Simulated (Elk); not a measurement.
YbPb: Fourier components of the all-electron density

```
Yb Pb
1.0
     3.56486    0.00000    0.00000
     0.00000    3.56486    0.00000
     0.00000    0.00000    4.58198
Yb Pb
1 1
Direct
  0.50000 0.50000 0.50000
  0.00000 0.00000 0.00000
```

Atom numbers follow the list: Yb1, Pb2.

The cell is the one relaxed in the Materials Project (mp-2673), not relaxed further here; entries there can be hypothetical.

Semilocal functionals without a Hubbard term describe localised f shells poorly; where the shell is localised, the real material differs.

No spin–orbit coupling, which matters for the heavy atoms here.

Theory: DFT, PBE, all-electron APW+lo, Dirac cores, scalar-relativistic bands (Elk 11.2.3 with local patches).

The runs use a Γ-centred 8×8×6 k mesh, Fermi–Dirac smearing of 0.0544 eV, R·Kmax = 8 on the mean sphere radius, lmax = 10, no spin polarisation; no run of a second program bears this one out, and levels, gaps and moments can depend on Elk's basis and start.

|F| is in electrons for the cell listed above (2 atoms), for atoms at rest (no thermal factor, no anomalous dispersion); h k l refer to that cell's reciprocal vectors, one member of each set of equal d and |F|.

(1) List the first reflections with d and |F|.

(2) What is F(000)?

Results:

(1) 
| h k l | count | d (Å) | sin θ/λ (1/Å) | F modulus (e) |
| --- | --- | --- | --- | --- |
| 0 0 1 | 2 | 4.5820 | 0.109 | 11.59 |
| 0 1 0 | 4 | 3.5649 | 0.140 | 11.26 |
| 0 1 -1 | 8 | 2.8136 | 0.178 | 131.90 |
| 1 1 0 | 4 | 2.5207 | 0.198 | 128.84 |
| 0 0 2 | 2 | 2.2910 | 0.218 | 125.68 |
| 1 -1 -1 | 8 | 2.2086 | 0.226 | 9.91 |
| 1 0 2 | 8 | 1.9273 | 0.259 | 9.63 |
| 2 0 0 | 4 | 1.7824 | 0.281 | 116.70 |
| 1 1 -2 | 8 | 1.6954 | 0.295 | 114.68 |
| 2 0 -1 | 8 | 1.6612 | 0.301 | 9.44 |
| 2 -1 0 | 8 | 1.5943 | 0.314 | 9.36 |
| 0 0 3 | 2 | 1.5273 | 0.327 | 9.32 |
| 1 2 1 | 16 | 1.5057 | 0.332 | 109.50 |
| 2 0 2 | 8 | 1.4068 | 0.355 | 106.39 |
| 0 1 3 | 8 | 1.4039 | 0.356 | 106.26 |
| 2 -1 -2 | 16 | 1.3086 | 0.382 | 9.05 |
| 1 -1 -3 | 8 | 1.3063 | 0.383 | 9.06 |
| 2 -2 0 | 4 | 1.2604 | 0.397 | 101.10 |
| 2 -2 -1 | 8 | 1.2152 | 0.411 | 8.91 |
| 0 3 0 | 4 | 1.1883 | 0.421 | 8.88 |

(2) The number of electrons in the cell, 152.

The Elk run behind this (2 atoms in its input) needed 99 s on one thread of Arm Neoverse V2. Command: `OMP_NUM_THREADS=1 elk`. The host was shared, so the time is rough.
